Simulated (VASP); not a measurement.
Input of a VASP 6.6.1 run:

The input INCAR:

```
SYSTEM = BN
  PREC = Accurate
  ENCUT = 520
  EDIFF = 1E-6
  ISMEAR = 0
  SIGMA = 0.05
  LREAL = .False.
  LASPH = .True.
  NELM = 100
  ALGO = Normal
  ISIF = 2
  LWAVE = .False.
  LCHARG = .True.
  GGA = PS
  LELF = .True.
  LVHAR = .True.
  NBANDS = 16
```

The input KPOINTS:

```
regular mesh
0
Gamma
  12 12 4
  0 0 0
```

File POSCAR:

```
BN
1.0
    2.5043488457      0.0000000000      0.0000000000
   -1.2521744229      2.1688297203      0.0000000000
    0.0000000000      0.0000000000      7.0190956742
B N
2 2
Direct
    0.3333333333      0.6666666667      0.2500000000
    0.6666666667      0.3333333333      0.7500000000
    0.3870344465      0.5199524970      0.7500000000
    0.6666666667      0.3333333333      0.2500000000
```

Potentials or basis: VASP PAW PBE potentials, release 64 (B, N).

Run with:

```sh
$ cat potpaw_PBE.64/B/POTCAR potpaw_PBE.64/N/POTCAR > POTCAR
$ mpirun -np 1 vasp_std > vasp.out
```

Problem. Estimate the band gap on the k mesh.

Solution. 2.93 eV, indirect (least direct gap 3.50 eV).

Problem. Predict the pressure.

Solution. 56.4 GPa.

Stress tensor (GPa, compression positive):
```
138.47 -62.94   0.00
-62.94  30.77   0.00
  0.00   0.00   0.11
```

Caveat: the pressure on the cell as given is tens of GPa; the PAW data sets were made with another functional, which shifts forces and pressure a little; this functional lacks dispersion, which binds the layers, so the pressure and a relaxed spacing across them are unreliable. A k mesh can miss the band edges.

Cost: the PBEsol single point behind this (4 atoms in its input) needed 56 s on one MPI rank of Intel Xeon 6975P-C (Granite Rapids). The host was shared, so the time is rough.
